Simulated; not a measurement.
# N — ¹⁴N nuclear quadrupole resonance

Cell: a computed structure from the Materials Project (it need not be an observed phase), atoms as given.

```yaml
crystal:
  lattice:
    - [4.16723, 0.00000, 0.00000]
    - [-2.08362, 3.60893, 0.00000]
    - [0.00000, 0.00000, 7.00600]
  atoms:
    - { symbol: N, position: [0.33333, 0.66667, 0.32893] }
    - { symbol: N, position: [0.33333, 0.66667, 0.17107] }
    - { symbol: N, position: [0.66667, 0.33333, 0.82893] }
    - { symbol: N, position: [0.66667, 0.33333, 0.67107] }
```

Sites (sets of like atoms) are named by element and the number of their first atom in this list.

All values are calculated (DFT, PBE, plane waves and PAW, scalar-relativistic, 420 eV cutoff, Γ-centred 8×8×4 k-points, Fermi–Dirac smearing 0.05 eV), not measured.

¹⁴N: I = 1, Q = 20.44 mb (year-2017 value). Static lattice, zero field.

Problem. Predict the zero-field ¹⁴N lines of each site.

Solution. For I = 1 the lines are ν± = (3/4)|C_Q|(1 ± η/3) and ν₀ = |C_Q|η/2.

| site | atoms | V_zz (10²¹ V/m²) | C_Q (MHz) | η | line frequencies (MHz) |
| --- | --- | --- | --- | --- | --- |
| N | 1, 2, 3, 4 | -10.91 | -5.39 | 0.00 | 4.04 |

An axis of threefold or higher order runs through N, so V_zz lies along it and η is zero. The structure holds N–N bonds (1.11 Å).

The largest force is 0.5 eV/Å, so the atoms aren't at the calculated equilibrium and relaxing them would move these values.

Hardware: 1 thread of Intel Xeon 6975P-C (Granite Rapids) (x86_64; 16 cores open to the job, memory cap 2.5 GiB, no GPU), a shared host with a load of 0.3 a core. Wall time 1.6 s, CPU time 1.6 s, peak memory 0.49 GiB.
